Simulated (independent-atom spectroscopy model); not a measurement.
NbRh₃: microprobe k-ratios

Material: NbRh₃, density 11.624 g/cm³ (from a cell in the Crystallography Open Database). k-ratios are calculated against notional pure-element standards by Monte Carlo with 8000 tracks; absorption is included, secondary fluorescence is not, and H to Be give no line.

Beam 20 keV at normal incidence, take-off angle 40°.

| line | mass share (%) | k-ratio | k / mass fraction | escaping fraction | mean depth (nm) |
| --- | --- | --- | --- | --- | --- |
| Nb Lα | 23.1 | 0.216 | 0.93 | 0.69 | 240 |
| Rh Lα | 76.9 | 0.670 | 0.87 | 0.70 | 230 |

Run: 0.85 s of CPU time on 1 thread of Intel(R) Xeon(R) Processor @ 2.60GHz (shared host), peak memory 0.87 GiB. The time includes the standards where they had not yet been cached.
